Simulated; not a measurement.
Calculated with an electronic-structure code: KRb2FeF6, settings compared

Launch command:

```bash
dft run input.yaml --threads 1 --pin off --max-ram 2560MiB --backend cpu --events-out ev --progress --plain --runs-dir out
```

The input file (plane waves):

```yaml
crystal:
  lattice:
    - [0.0, 4.423329, 4.423329]
    - [4.423329, 0.0, 4.423329]
    - [4.423329, 4.423329, 0.0]
  atoms:
    - { symbol: Fe, position: [0.0, 0.0, 0.0] }
    - { symbol: F, position: [0.7843, 0.2157, 0.2157] }
    - { symbol: F, position: [0.2157, 0.7843, 0.2157] }
    - { symbol: F, position: [0.2157, 0.7843, 0.7843] }
    - { symbol: F, position: [0.7843, 0.2157, 0.7843] }
    - { symbol: F, position: [0.2157, 0.2157, 0.7843] }
    - { symbol: F, position: [0.7843, 0.7843, 0.2157] }
    - { symbol: Rb, position: [0.25, 0.25, 0.25] }
    - { symbol: Rb, position: [0.75, 0.75, 0.75] }
    - { symbol: K, position: [0.5, 0.5, 0.5] }
  symmetry: { tolerance: 0.0003 }
kpoints:
  mp_grid: { grid: [4, 4, 4], shift: [0, 0, 0] }
magnetization:
  spin_polarized: false
scf:
  occupations: { method: fermi_dirac }
hamiltonian:
  pseudopotentials: { kind: paw }
  xc: r2scan
basis:
  ecutwfc: 500
output:
  forces: true
  stress: true
  eigenvalues: true
```

Origin of the cell: a database entry, scaled a little.

The smearing width isn't typed, so it takes its default of 0.1 eV.

Output of this run (shortened):

```
SCF iter   1: F=—  HF=-17452.592546 eV  Δρ=1.37e-2  dr2=3.15e-1  dr2_τ=2.61e-1  defer=6
SCF iter   2: F=—  HF=-17452.788743 eV  Δρ=7.91e-3  dr2=1.06e-1  dr2_τ=6.00e-3  defer=15
SCF iter   3: F=—  HF=-17452.780001 eV  Δρ=6.96e-3  dr2=7.68e-2  dr2_τ=2.64e-3  defer=7
SCF iter   4: F=—  HF=-17452.770401 eV  Δρ=4.07e-3  dr2=2.55e-2  dr2_τ=6.83e-4  defer=7
SCF iter   5: F=—  HF=-17452.767379 eV  Δρ=8.77e-4  dr2=6.02e-4  dr2_τ=5.75e-5  defer=7
SCF iter   6: F=—  HF=-17452.767082 eV  Δρ=1.56e-4  dr2=3.29e-5  dr2_τ=2.30e-6  defer=7
SCF iter   7: F=—  HF=-17452.766898 eV  Δρ=2.26e-5  dr2=6.47e-7  dr2_τ=8.84e-8  defer=3
SCF iter   8: F=-17452.766898 eV  HF=-17452.766898 eV  Δρ=3.41e-6  dr2=1.49e-8  dr2_τ=4.59e-9
SCF 1 converged in 8 iterations: F = -17452.766898 eV  dr2 = 1.49e-8
SCF converged after 8 iterations
Free energy (F): -17452.766898 eV
Harris-Foulkes:  -17452.766898 eV  (|F-HF|=6.37e-10)
Internal energy: -17452.498673 eV  (E = F + TS)
E sigma→0 (E₀):  -17452.632785 eV
Entropy (-TS):   -0.268226 eV (-26.823 meV/atom)
Fermi energy:    4.280604 eV
--- Per-component energies (eV) ---
  E_band       = -938.086378
  E_kinetic    = 2230.603679
  E_local      = -9673.308213  (includes V_loc(G=0)·N_el)
  E_nonlocal   = 1015.467143
  E_hartree    = 3789.255697
  E_xc         = -972.622955
  E_vxc        = -1354.036527  (∫ρ·V_xc dr)
  E_paw        = -8648.259047  (= ΣΔE_a)
  E_vpaw       = -826.456517  (= ΣTr[D̂ρ^β])
  E_aug_tail   = 0.006722  (compensation charges beyond the density's cutoff)
  E_vtau       = 91.117949  (kinetic-family band-sum trace: ∫τ·v_τ [+ j·A + Jᵃ·Aᵃ] dr)
  E_ewald      = -5192.673833
  E_core_change = -0.967864  (= ΣΔE_core)
  E_smearing   = -0.268226  (= −TS)
  Σ components = -17452.766898   (vs F -17452.766898, Δ=0.00e0)
--- Forces (eV/Å), atoms counted from 1 ---
  atom   1  Fe     0.000000     0.000000     0.000000
[… 4 lines left out …]
  atom   6  F      0.000000     0.000000    -0.712490
  atom   7  F      0.000000    -0.000000     0.712490
  atom   8  Rb     0.000000     0.000000    -0.000000
  atom   9  Rb    -0.000000    -0.000000    -0.000000
  atom  10  K     -0.000000     0.000000    -0.000000
  max |Σ_I F_I| component: 4.42e-16 eV/Å
--- Stress (GPa, compression-positive) ---
       -3.544257       0.000000      -0.000000
        0.000000      -3.544257       0.000000
       -0.000000       0.000000      -3.544257
  P = ⅓ Tr σ = -3.5443 GPa (-35.443 kbar)
```

The same input was run again with these changes:

1. `crystal.symmetry` { tolerance: 0.0003 } → { detect: false }
2. `kpoints.mp_grid.shift` [0, 0, 0] → [0.5, 0.5, 0.5]; `kpoints.mp_grid.grid` [4, 4, 4] → [3, 3, 3]
3. `scf.occupations.method` fermi_dirac → tetrahedron_uncorrected
4. `scf.convergence.dr2_threshold` default → 1.0e-14; `scf.max_iter` default → 80

```
 run        end  SCF iterations  P (GPa)  max force component (eV/Å)  moment (μB)  ΔE(σ→0) (meV/atom)
base  converged               8    -3.54                       0.712            –                   0
   1  converged               9    -3.54                       0.713            –                0.00
   2  converged               9    -3.54                       0.713            –               -0.01
   3  converged              10    -3.59                       0.714            –               11.01
   4  converged              13    -3.54                       0.713            –                0.00
```

Energies are compared only where functional, datasets, charge and starting cell are the same.

Caveats of the base run: no spin polarisation, so a magnetic state may lie lower; the k mesh is coarse if the cell is a metal.

Run 2: the k mesh keeps only part of the crystal's symmetry.

The base run took 6.3 s of wall time on 1 CPU thread(s) of a shared host, from the program's own first density.
